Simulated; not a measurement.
**HgO: optics runs under varied settings**

Aim: run 3 optics inputs for HgO as typed, and read from each log whether it ends well.

Computed with an electronic-structure code (plane waves, PAW; the settings change from run to run, as each input shows, unless a step's input says otherwise).

1 further run of the same task is left out (it didn't finish).

### 1 Starting point

Symmetry: I4/mmm, No. 139, tetragonal system. The conventional cell has a = 3.386 Å, b = 3.386 Å, c = 4.928 Å, α = 90.00°, β = 90.00°, γ = 90.00°. Around Hg (site symmetry 4/mmm) lie 6 O at 2.39 to 2.46 Å. O (site symmetry 4/mmm) is surrounded by 6 Hg at 2.39 to 2.46 Å.

Coordinates:

```xyz
2
Lattice="-1.6930 2.4640 1.6931 1.6930 -2.4640 1.6931 1.6930 2.4640 -1.6931" Properties=species:S:1:pos:R:3 pbc="T T T"
Hg    0.0000    0.0000    0.2878
O     0.0000    2.4640    0.2878
```

The cell was relaxed beforehand with r2SCAN+rVV10; those runs aren't shown. No run includes spin-orbit coupling, which matters for Hg.

For scale, an earlier run with the standard settings (PBE, 8×8×8, gaussian width 0.1 eV, scissors 0 eV) gave tallest peak of ε₂: 17.0 at 4.20 eV.

### 2 Input 1

The input, input.yaml:

```yaml
crystal:
  lattice:
    - [-1.6930350784, 2.4640447998, 1.6930940089]
    - [1.6930350784, -2.4640447998, 1.6930940089]
    - [1.6930350784, 2.4640447998, -1.6930940089]
  atoms:
    - { symbol: Hg, position: [0.085, 0.085, 0.0] }
    - { symbol: O, position: [0.585, 0.085, 0.5] }
kpoints:
  mp_grid: { grid: [6, 6, 6] }
hamiltonian:
  xc: lda
scf:
  occupations: { method: fermi_dirac, width: 0.02 }
output:
  optics:
    e_range: [2, 30]
    de: 0.1
    sigma: 0.25
    scissors: 0
    scheme: gaussian
    drude_damping: 0.1
    bands: { spectra_wanted_up_to: 30 }
  write_density: true
  write_potential: true
  elf: true
  volumetric_format: npy
```

On the command line:

```sh
dft run input.yaml --threads 4 --pin off --max-ram 3686MiB --backend cpu --events-out ev --progress --plain --runs-dir out
```

Output:

```text
Warning: 8 symmetry operations that the atoms keep within the bar at which the run's group was sought (crystal.symmetry.tolerance 1.0e-5, or twice it) were not taken beside the 8 unitary ones that the detection took (of a slab, those that keep its plane). If the more symmetric cell is meant, write the vectors of crystal.lattice to more decimals, or, with the positions in fractional coordinates, give it by lengths and angles (which lays the cell in the standard orientation, to which the deck's other Cartesian keys then refer), with the lengths that are meant to be equal typed equal, the angles likewise, and each angle that the symmetry fixes typed at its exact value (of a frozen-density pass: in the run whose state it reads). The detection then takes those 8 too, where the atoms keep them as a group. The lattice (crystal.lattice as typed, or as saved on a frozen-density pass laid at its state's geometry) misses each of them by more than the tolerance, the farthest off changing a squared length by the fraction 7.0e-5. The run does not impose them: its cell is that one, or, where this deck is also told that its lattice was moved onto its group, that cell laid onto the operations that were taken. If the cell is strained on purpose, what lies past the tolerance is rightly left out.
Warning: RAYON_NUM_THREADS=4 ignored (pool sized by the plan → 4); use --threads N
Engine: dft, aarch64-unknown-linux-gnu
Pseudopotentials: kind: paw
Pseudopotential: Hg, paw, valence charge 20, recommended cutoff 420 eV (normal), Hg.paw
Pseudopotential: O, paw, valence charge 6, recommended cutoff 420 eV (normal), O.paw
Functional definition: SPW92
  exchange = slater_x
  correlation = pw_c
Crystal: 2 atoms, lattice volume = 28.252 Å³
Basis set: ecut = 420 eV, 537 PW (Γ)
Bands: 17, of which v1, the nominal top of the filled ones, is band 13 counted from 1 (12 counted from 0)
Symmetry: 8 space group operations
Space group: Immm (ITA 71), of the structure as read, at distance tolerance 3.0e-5 Å
k-points: 46 of 216
Non-local potential: Hg, projectors of the file, l = 0: 3, l = 1: 2, l = 2: 2, l = 3: 1
Non-local potential: O, projectors of the file, l = 0: 2, l = 1: 2, l = 2: 1
PAW form: soft (Blöchl's): semilocal exchange-correlation on the pseudo side does not see the compensation charge
PAW frozen core: Hg, regenerated for the run's functional, and the local potential with it (the file was generated under x = pbe(κ = 0.804, μ = 0.2195149727645171), c = pbe(β = 0.06672455060314922))
PAW frozen core: O, regenerated for the run's functional, and the local potential with it (the file was generated under x = pbe(κ = 0.804, μ = 0.2195149727645171), c = pbe(β = 0.06672455060314922))
PAW one-centre angular grid: Hg, 590 points (default); XC on 64 Gauss nodes
PAW one-centre angular grid: O, 110 points (default); XC on 64 Gauss nodes
Initial density: superposition of atomic densities (neutral atoms: chi_scale 0, normalization atom), corrected by the library's trained network
Initial wavefunctions: pseudopotential atomic-orbital guess
Functional: x = slater, c = lda
SCF iter   1: F=—  HF=-14075.555564 eV  |F-HF|=—  |Δ(HF+E_count)|=         —  Δρ=1.68e-2  dr2=6.98e-2  ethr=1.77e-3  ⟨swp⟩=5.2  Hψ=3569  notcnv=0
preconditioner: auto → none  [insulator: Δε(μ)=0.127 eV  Ē_g=13.596 eV  σ=0.020 eV  W_gap=0.63  n_scr=14 (ndim 8)  ℏωp=29.6 eV  f_vac=0.000  D(μ)=0.92/eV (n_scr^D=8)  ε∞_Penn≈5.8]
SCF iter   2: F=—  HF=-14075.539239 eV  |F-HF|=—  |Δ(HF+E_count)|=   1.63e-2  Δρ=6.04e-3  dr2=9.96e-3  ethr=2.68e-4  ⟨swp⟩=2.0  Hψ=1328  notcnv=0
SCF iter   3: F=—  HF=-14075.536926 eV  |F-HF|=—  |Δ(HF+E_count)|=   2.31e-3  Δρ=9.38e-4  dr2=1.68e-4  ethr=3.83e-5  ⟨swp⟩=2.0  Hψ=1045  notcnv=0
SCF iter   4: F=—  HF=-14075.536887 eV  |F-HF|=—  |Δ(HF+E_count)|=   3.91e-5  Δρ=2.90e-4  dr2=8.50e-6  ethr=6.46e-7  ⟨swp⟩=2.0  Hψ=1063  notcnv=0
SCF iter   5: F=—  HF=-14075.536872 eV  |F-HF|=—  |Δ(HF+E_count)|=   1.52e-5  Δρ=3.42e-5  dr2=1.74e-7  ethr=3.27e-8  ⟨swp⟩=3.0  Hψ=1377  notcnv=0
SCF iter   6: F=—  HF=-14075.536876 eV  |F-HF|=—  |Δ(HF+E_count)|=   4.00e-6  Δρ=8.79e-6  dr2=1.34e-8  ethr=6.69e-10  ⟨swp⟩=2.1  Hψ=1222  notcnv=0
SCF iter   7: F=—  HF=-14075.536876 eV  |F-HF|=—  |Δ(HF+E_count)|=   4.42e-9  Δρ=1.12e-6  dr2=2.19e-10  ethr=5.16e-11  ⟨swp⟩=2.0  Hψ=1179  notcnv=0
SCF iter   8: F=-14075.536876 eV  HF=-14075.536876 eV  |F-HF|=7.28e-12  |Δ(HF+E_count)|=  7.64e-11  Δρ=8.91e-8  dr2=1.32e-12  ethr=1.00e-12  ⟨swp⟩=3.0  Hψ=1971  notcnv=0
SCF 1 converged in 8 iterations: F = -14075.536876 eV  dr2 = 1.32e-12
NSCF: frozen V_eff on 46 k-points
Optics k sum: 0 of 46 k-points
[...]
output.optics: what the bands over the 41 summed would add to eps1, eps2 and the energy-loss function is held between a lower and an upper bound (4 Lanczos steps). eps1, eps2 and their loss function (loss_summed_bands) are given on every row as the summed bands alone make them. Along an axis, on a row where the two bounds hold the loss function to about 1 % of the greater of itself and 0.5 % of |1/eps|, its cell (loss_completed) is given, with the completed eps1 and eps2 that it is formed of (a cell that is left empty reads nan in the table and null in the record). The two bounds hold it so along every axis on all 281 rows up to 30.000 eV. The run works to bound the rows up to 30.000 eV and no higher ones: a peak of the loss function over that energy may be left empty with no warning. To have the run work for it, set output.optics.bands.spectra_wanted_up_to to a higher energy. perfect_screening_sum, loss_f_sum_n_eff and, beside carriers, perfect_screening_limit are those of loss_summed_bands: over the bounded function the two sums would run over rows that are not all bounded, and lack what the bands left out lay past the top of the energy grid. Bounded is said of the bands left out alone, which are those that the basis at basis.ecutwfc holds: it says nothing of that cutoff, of the k-point mesh, of what the sum inside its cells errs by (eps2_relative_error), of the factors of all_electron_strengths, nor of how far the SCF is converged. The bands left out are taken at the k-points, and what their mean over the points' cells stands off that by is in neither bound: the run's estimate of it, which the test of a row counts in, is 0.06 % of |eps| at the most among the values given; where the mean stood off by over 0.5 % the points' spread read 0.1 to 3 times that
SCF converged after 8 iterations
Free energy (F): -14075.536876 eV
Harris-Foulkes:  -14075.536876 eV  (|F-HF|=7.28e-12)
Internal energy: -14075.535700 eV  (E = F + TS)
E sigma→0 (E₀):  -14075.536288 eV
Entropy (-TS):   -0.001176 eV (-0.588 meV/atom)
Fermi energy:    13.181726 eV
--- Per-component energies (eV) ---
  E_band       = -361.290684
  E_kinetic    = 773.815658
  E_local      = -2619.618800  (includes V_loc(G=0)·N_el)
  E_nonlocal   = 133.222424
  E_hartree    = 1093.059071
  E_xc         = -289.541988
  E_vxc        = -352.744044  (∫ρ·V_xc dr)
  E_paw        = -9801.368626  (= ΣΔE_a)
  E_vpaw       = -482.087185  (= ΣTr[D̂ρ^β])
  E_aug_tail   = 0.003182  (compensation charges beyond the density's cutoff)
  E_ewald      = -3365.779637
  E_core_change = 0.673014  (= ΣΔE_core)
  E_smearing   = -0.001176  (= −TS)
  E_closure    = -0.000000  (closes the sum)
  Σ components = -14075.536876   (vs F -14075.536876, Δ=0.00e0)
--- Band table (eV; the first three rows and the last of 46) ---
  k-point 0: bands = ["-100.3403", "-48.6843", "-48.6843", "-48.6556", "-4.4570", "7.3881", "7.5158", "7.5159", "7.8536", "7.8884", "10.5717", "11.0186", "11.0188", "11.1999", "26.3353", "29.3104", "30.0794"]
  k-point 1: bands = ["-100.3402", "-48.6876", "-48.6849", "-48.6572", "-4.2710", "7.1458", "7.3250", "7.3479", "7.7370", "7.7394", "9.2240", "11.6754", "11.7102", "13.0773", "24.3434", "27.1575", "27.6330"]
  k-point 2: bands = ["-100.3400", "-48.6944", "-48.6859", "-48.6600", "-3.8692", "6.0746", "6.7035", "6.7560", "8.0475", "8.0712", "9.2019", "12.6468", "12.7507", "15.1961", "20.2439", "24.6366", "25.1326"]
  k-point 45: bands = ["-100.3399", "-48.6902", "-48.6902", "-48.6702", "-3.8529", "6.7958", "8.2245", "8.4639", "8.4639", "8.4973", "8.5903", "10.2505", "10.2508", "13.9357", "20.1760", "25.1148", "25.1154"]
```

Wall time 33 s (4 threads of Arm Neoverse N1, shared host); peak memory 0.68 GiB.

From the head of optics.tsv:

```
# eps2_relative_error = 0.0016
# drude_weight_relative_error = 0.1728
# drude_damping_ev = 1e-1
# drude_plasma_energy_squared_ev2(xx yy zz xy xz yz) = 9.730696 5.212978 9.731172 -0.000000 -0.000000 0.000000
# drude_plasma_energy_ev(xx yy zz) = 3.119406 2.283195 3.119483
# f_sum_n_eff(xx yy zz) = 20.304894 20.314422 20.304658 of n_electrons = 26.000000
# n_bands = 41
# n_bands_set_by = photon_energy
# valid_up_to_ev = 48.344703
```

The dielectric function from optics.tsv, one row in 10 (narrow peaks fall between the rows):

```tsv
E (eV)	ε₂ xx	ε₂ yy	ε₂ zz	ε₁ xx	ε₁ yy	ε₁ zz
2.00	8.06	6.87	8.06	7.68	8.14	7.68
3.00	5.60	5.06	5.60	5.84	6.87	5.84
4.00	15.12	14.24	15.13	8.10	6.78	8.10
5.00	4.83	4.36	4.83	-1.07	0.32	-1.07
6.00	4.47	4.40	4.48	0.04	0.99	0.04
7.00	2.70	3.04	2.70	0.18	0.72	0.18
8.00	1.59	1.90	1.59	1.17	1.37	1.17
9.00	2.23	2.27	2.23	2.42	2.58	2.42
10.00	3.02	3.14	3.02	2.21	2.25	2.21
11.00	3.91	4.11	3.91	0.98	1.37	0.98
12.00	3.94	4.08	3.94	-0.33	-0.22	-0.33
13.00	2.27	2.24	2.27	-0.11	-0.21	-0.11
14.00	1.57	1.53	1.57	0.06	0.10	0.06
15.00	1.30	1.23	1.30	0.65	0.63	0.65
16.00	2.20	2.22	2.20	0.55	1.12	0.55
17.00	1.06	1.25	1.06	0.07	-0.05	0.07
18.00	0.70	0.79	0.70	0.54	0.47	0.54
19.00	0.70	0.77	0.70	0.95	0.88	0.95
20.00	0.74	0.78	0.74	1.02	0.97	1.02
21.00	0.86	0.83	0.86	1.15	1.14	1.15
22.00	0.86	0.90	0.86	1.29	1.27	1.29
23.00	0.93	0.97	0.93	1.43	1.38	1.43
24.00	1.24	1.18	1.24	1.45	1.41	1.45
25.00	1.51	1.46	1.51	1.36	1.40	1.36
26.00	1.62	1.53	1.62	1.15	1.23	1.15
27.00	1.42	1.51	1.42	0.87	0.97	0.87
28.00	1.48	1.57	1.48	0.73	0.70	0.73
29.00	1.31	1.35	1.31	0.75	0.56	0.75
30.00	1.30	1.24	1.30	0.63	0.44	0.63
```

Tallest peaks of ε₂ (mean of the periodic axes): 15.8 at 4.10 eV, 4.9 at 5.40 eV, 4.3 at 11.80 eV. The bands are partly filled, so the low end hangs on the mesh and the damping.

### 3 Input 2

Edit input.yaml of step 2 so:

```diff
@@ -11,3 +11,3 @@
 hamiltonian:
-  xc: lda
+  xc: pbesol
 scf:
@@ -16,12 +16,8 @@
   optics:
-    e_range: [2, 30]
-    de: 0.1
-    sigma: 0.25
+    e_range: [0, 30]
+    de: 0.05
+    sigma: 0.05
     scissors: 0
-    scheme: gaussian
-    drude_damping: 0.1
+    scheme: fermi_dirac
+    drude_damping: 0.02
     bands: { spectra_wanted_up_to: 30 }
-  write_density: true
-  write_potential: true
-  elf: true
-  volumetric_format: npy
```

On the command line:

```sh
dft run input.yaml --threads 4 --pin off --max-ram 3686MiB --backend cpu --events-out ev --progress --plain --runs-dir out
```

Output:

```text
Warning: 8 symmetry operations that the atoms keep within the bar at which the run's group was sought (crystal.symmetry.tolerance 1.0e-5, or twice it) were not taken beside the 8 unitary ones that the detection took (of a slab, those that keep its plane). If the more symmetric cell is meant, write the vectors of crystal.lattice to more decimals, or, with the positions in fractional coordinates, give it by lengths and angles (which lays the cell in the standard orientation, to which the deck's other Cartesian keys then refer), with the lengths that are meant to be equal typed equal, the angles likewise, and each angle that the symmetry fixes typed at its exact value (of a frozen-density pass: in the run whose state it reads). The detection then takes those 8 too, where the atoms keep them as a group. The lattice (crystal.lattice as typed, or as saved on a frozen-density pass laid at its state's geometry) misses each of them by more than the tolerance, the farthest off changing a squared length by the fraction 7.0e-5. The run does not impose them: its cell is that one, or, where this deck is also told that its lattice was moved onto its group, that cell laid onto the operations that were taken. If the cell is strained on purpose, what lies past the tolerance is rightly left out.
Warning: RAYON_NUM_THREADS=4 ignored (pool sized by the plan → 4); use --threads N
Engine: dft, aarch64-unknown-linux-gnu
Pseudopotentials: kind: paw
Pseudopotential: Hg, paw, valence charge 20, recommended cutoff 420 eV (normal), Hg.paw
Pseudopotential: O, paw, valence charge 6, recommended cutoff 420 eV (normal), O.paw
Functional definition: PBEsol
  exchange = pbesol_x
  correlation = pbesol_c
Crystal: 2 atoms, lattice volume = 28.252 Å³
Basis set: ecut = 420 eV, 537 PW (Γ)
Bands: 17, of which v1, the nominal top of the filled ones, is band 13 counted from 1 (12 counted from 0)
Symmetry: 8 space group operations
Space group: Immm (ITA 71), of the structure as read, at distance tolerance 3.0e-5 Å
k-points: 46 of 216
Non-local potential: Hg, projectors of the file, l = 0: 3, l = 1: 2, l = 2: 2, l = 3: 1
Non-local potential: O, projectors of the file, l = 0: 2, l = 1: 2, l = 2: 1
PAW form: soft (Blöchl's): semilocal exchange-correlation on the pseudo side does not see the compensation charge
PAW frozen core: Hg, regenerated for the run's functional, and the local potential with it (the file was generated under x = pbe(κ = 0.804, μ = 0.2195149727645171), c = pbe(β = 0.06672455060314922))
PAW frozen core: O, regenerated for the run's functional, and the local potential with it (the file was generated under x = pbe(κ = 0.804, μ = 0.2195149727645171), c = pbe(β = 0.06672455060314922))
PAW one-centre angular grid: Hg, 590 points (default); XC on 64 Gauss nodes
PAW one-centre angular grid: O, 110 points (default); XC on 64 Gauss nodes
Initial density: superposition of atomic densities (neutral atoms: chi_scale 0, normalization atom), corrected by the library's trained network
Initial wavefunctions: pseudopotential atomic-orbital guess
Functional: x = pbesol(κ = 0.804, μ = 0.12345679012345678), c = pbesol(β = 0.046)
SCF iter   1: F=—  HF=-14226.743272 eV  |F-HF|=—  |Δ(HF+E_count)|=         —  Δρ=1.49e-2  dr2=5.23e-2  ethr=1.77e-3  ⟨swp⟩=5.1  Hψ=3559  notcnv=0
preconditioner: auto → none  [insulator: Δε(μ)=0.130 eV  Ē_g=13.699 eV  σ=0.020 eV  W_gap=0.63  n_scr=14 (ndim 8)  ℏωp=29.6 eV  f_vac=0.000  D(μ)=0.92/eV (n_scr^D=8)  ε∞_Penn≈5.7]
SCF iter   2: F=—  HF=-14226.731767 eV  |F-HF|=—  |Δ(HF+E_count)|=   1.15e-2  Δρ=5.29e-3  dr2=7.55e-3  ethr=2.01e-4  ⟨swp⟩=2.0  Hψ=1321  notcnv=0
SCF iter   3: F=—  HF=-14226.730199 eV  |F-HF|=—  |Δ(HF+E_count)|=   1.57e-3  Δρ=7.72e-4  dr2=1.08e-4  ethr=2.90e-5  ⟨swp⟩=2.0  Hψ=1228  notcnv=0
SCF iter   4: F=—  HF=-14226.730190 eV  |F-HF|=—  |Δ(HF+E_count)|=   9.10e-6  Δρ=2.60e-4  dr2=8.39e-6  ethr=4.14e-7  ⟨swp⟩=2.1  Hψ=1100  notcnv=0
SCF iter   5: F=—  HF=-14226.730200 eV  |F-HF|=—  |Δ(HF+E_count)|=   1.01e-5  Δρ=2.45e-5  dr2=9.05e-8  ethr=3.23e-8  ⟨swp⟩=2.2  Hψ=1219  notcnv=0
SCF iter   6: F=—  HF=-14226.730200 eV  |F-HF|=—  |Δ(HF+E_count)|=   4.47e-7  Δρ=4.99e-6  dr2=4.47e-9  ethr=3.48e-10  ⟨swp⟩=2.0  Hψ=1197  notcnv=0
SCF iter   7: F=—  HF=-14226.730200 eV  |F-HF|=—  |Δ(HF+E_count)|=   1.27e-9  Δρ=5.06e-7  dr2=4.29e-11  ethr=1.72e-11  ⟨swp⟩=2.0  Hψ=1172  notcnv=0
SCF iter   8: F=-14226.730200 eV  HF=-14226.730200 eV  |F-HF|=7.28e-12  |Δ(HF+E_count)|=  1.46e-11  Δρ=4.75e-8  dr2=3.90e-13  ethr=1.00e-12  ⟨swp⟩=2.5  Hψ=1601  notcnv=0
SCF 1 converged in 8 iterations: F = -14226.730200 eV  dr2 = 3.90e-13
NSCF: frozen V_eff on 46 k-points
Optics k sum: 0 of 46 k-points
[...]
output.optics: what the bands over the 41 summed would add to eps1, eps2 and the energy-loss function is held between a lower and an upper bound (5 Lanczos steps). eps1, eps2 and their loss function (loss_summed_bands) are given on every row as the summed bands alone make them. Along an axis, on a row where the two bounds hold the loss function to about 1 % of the greater of itself and 0.5 % of |1/eps|, its cell (loss_completed) is given, with the completed eps1 and eps2 that it is formed of (a cell that is left empty reads nan in the table and null in the record). The two bounds hold it so along every axis on all 600 rows up to 30.000 eV. The run works to bound the rows up to 30.000 eV and no higher ones: a peak of the loss function over that energy may be left empty with no warning. To have the run work for it, set output.optics.bands.spectra_wanted_up_to to a higher energy. perfect_screening_sum, loss_f_sum_n_eff and, beside carriers, perfect_screening_limit are those of loss_summed_bands: over the bounded function the two sums would run over rows that are not all bounded, and lack what the bands left out lay past the top of the energy grid. Bounded is said of the bands left out alone, which are those that the basis at basis.ecutwfc holds: it says nothing of that cutoff, of the k-point mesh, of what the sum inside its cells errs by (eps2_relative_error), of the factors of all_electron_strengths, nor of how far the SCF is converged. The bands left out are taken at the k-points, and what their mean over the points' cells stands off that by is in neither bound: the run's estimate of it, which the test of a row counts in, is 0.11 % of |eps| at the most among the values given; where the mean stood off by over 0.5 % the points' spread read 0.1 to 3 times that
SCF converged after 8 iterations
Free energy (F): -14226.730200 eV
Harris-Foulkes:  -14226.730200 eV  (|F-HF|=7.28e-12)
Internal energy: -14226.729020 eV  (E = F + TS)
E sigma→0 (E₀):  -14226.729610 eV
Entropy (-TS):   -0.001180 eV (-0.590 meV/atom)
Fermi energy:    13.423256 eV
--- Per-component energies (eV) ---
  E_band       = -355.310274
  E_kinetic    = 774.318623
  E_local      = -2615.013075  (includes V_loc(G=0)·N_el)
  E_nonlocal   = 127.649214
  E_hartree    = 1093.913836
  E_xc         = -289.933932
  E_vxc        = -352.773158  (∫ρ·V_xc dr)
  E_paw        = -9952.251158  (= ΣΔE_a)
  E_vpaw       = -477.322685  (= ΣTr[D̂ρ^β])
  E_aug_tail   = 0.003171  (compensation charges beyond the density's cutoff)
  E_ewald      = -3365.779637
  E_core_change = 0.363939  (= ΣΔE_core)
  E_smearing   = -0.001180  (= −TS)
  E_closure    = 0.000000  (closes the sum)
  Σ components = -14226.730200   (vs F -14226.730200, Δ=0.00e0)
--- Band table (eV; the first three rows and the last of 46) ---
  k-point 0: bands = ["-99.9842", "-48.4329", "-48.4329", "-48.4046", "-4.4085", "7.6097", "7.7358", "7.7359", "8.0764", "8.1134", "10.7975", "11.2733", "11.2735", "11.4494", "26.5324", "29.6831", "30.4553"]
  k-point 1: bands = ["-99.9841", "-48.4361", "-48.4334", "-48.4063", "-4.2291", "7.3714", "7.5501", "7.5754", "7.9585", "7.9605", "9.4640", "11.9249", "11.9564", "13.3234", "24.6026", "27.4705", "27.9497"]
  k-point 2: bands = ["-99.9840", "-48.4430", "-48.4345", "-48.4091", "-3.8433", "6.3172", "6.9360", "6.9860", "8.2650", "8.2892", "9.4421", "12.8872", "12.9948", "15.4501", "20.5294", "24.9492", "25.4457"]
  k-point 45: bands = ["-99.9838", "-48.4387", "-48.4387", "-48.4193", "-3.8272", "7.0192", "8.4475", "8.6772", "8.6772", "8.7475", "8.7863", "10.5060", "10.5063", "14.2678", "20.4517", "25.4195", "25.4400"]
```

It took 51 s on 4 threads of Arm Neoverse N1, shared host; peak memory 0.64 GiB.

optics.tsv begins:

```
# eps2_relative_error = 0.0033
# drude_weight_relative_error = 0.1558
# drude_damping_ev = 2e-2
# drude_plasma_energy_squared_ev2(xx yy zz xy xz yz) = 9.803346 5.114881 9.803817 -0.000000 -0.000000 0.000000
# drude_plasma_energy_ev(xx yy zz) = 3.131029 2.261610 3.131105
# f_sum_n_eff(xx yy zz) = 20.296364 20.303902 20.296121 of n_electrons = 26.000000
# n_bands = 41
# n_bands_set_by = photon_energy
# valid_up_to_ev = 48.639760
```

The dielectric function from optics.tsv, one row in 38 (narrow peaks fall between the rows):

```tsv
E (eV)	ε₂ xx	ε₂ yy	ε₂ zz	ε₁ xx	ε₁ yy	ε₁ zz
0.05	1358.20	706.64	1358.30	-3353.50	-1750.90	-3353.60
1.95	7.97	6.90	7.98	7.71	8.20	7.71
3.85	8.84	9.58	8.84	11.86	11.36	11.86
5.75	4.84	4.59	4.84	0.31	1.18	0.31
7.65	2.04	2.37	2.04	0.50	0.84	0.50
9.55	2.97	3.32	2.97	2.58	2.76	2.58
11.45	3.35	3.60	3.35	1.13	1.16	1.13
13.35	2.03	1.98	2.03	-0.17	-0.17	-0.17
15.25	1.30	1.20	1.30	0.78	0.75	0.78
17.15	1.04	1.18	1.04	0.10	0.00	0.10
19.05	0.70	0.76	0.70	0.97	0.88	0.97
20.95	0.85	0.81	0.85	1.13	1.11	1.13
22.85	0.89	0.94	0.89	1.37	1.33	1.37
24.75	1.39	1.32	1.39	1.47	1.45	1.47
26.65	1.54	1.56	1.54	0.88	0.98	0.88
28.55	1.27	1.43	1.27	0.73	0.67	0.73
```

(Continued in part 2 of 2.)
